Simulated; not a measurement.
**NMR crystallography of CdIn2O4: given against relaxed positions**

Start: a Materials Project structure (computed, not necessarily an observed phase), taken as it stands.

Space group Fd-3m:1 (No. 227); a = 9.2220 Å.

```
site  Wyckoff  site symmetry       x       y       z
  Cd       8a           -43m  0.7500  0.7500  0.2500
  In      16d           .-3m  0.1250  0.3750  0.8750
   O      32e            .3m  0.3617  0.3617  0.8617
```

One atom of each set is listed; the run and its k-mesh use a cell of 14 atoms with edges of 6.52, 6.52, 6.52 Å.

Computed with an electronic-structure code: DFT, PBE, plane waves and PAW, scalar-relativistic, 420 eV cutoff, Γ-centred 5×5×5 k-points, Fermi–Dirac smearing 0.02 eV.

The largest force at the start is 0.20 eV/Å. Relaxing the ions at fixed cell moves them by 0.011 Å at most (atom 11, O) and 0.008 Å rms.

```json
{"site": "In", "moved (Å)": "0.000", "first shell before": "6 O at 2.19 Å", "first shell after": "6 O at 2.20 Å", "V_zz before (10²¹ V/m²)": "-5.13", "η before": "0.00"}
{"site": "O", "moved (Å)": "0.011", "first shell before": "3 In at 2.19 Å, 1 Cd at 2.21 Å", "first shell after": "3 In at 2.20 Å, 1 Cd at 2.20 Å", "V_zz before (10²¹ V/m²)": "1.71", "η before": "0.00"}
```

Question: What are V_zz and η after the relaxation?

Answer: 

```
site  V_zz after  η after  change of V_zz
  In       -4.78     0.00           +0.35
   O        1.79     0.00           +0.08
```

The largest change of V_zz is on In, from -5.13 to -4.78. In per cent, |V_zz| changes by -7 on In, +4 on O (all sites that start above 0.5). Sites without a gradient aren't listed.

Without spin–orbit coupling (the program notes it for Cd and In) the gradients can shift by some per cent, and by up to a factor of two, as the program warns.

Of two timed runs behind this (inputs of 14 atoms), the shorter needed 9 s of wall time and the longer 17 s, on one thread of Intel Xeon 6975P-C (Granite Rapids). Launch command: `dft run input.yaml --threads 1 --pin off --max-ram 2560MiB --backend cpu --events-out ev --progress --plain --runs-dir out`. The hosts were shared, so the times are rough. The program was a development build.
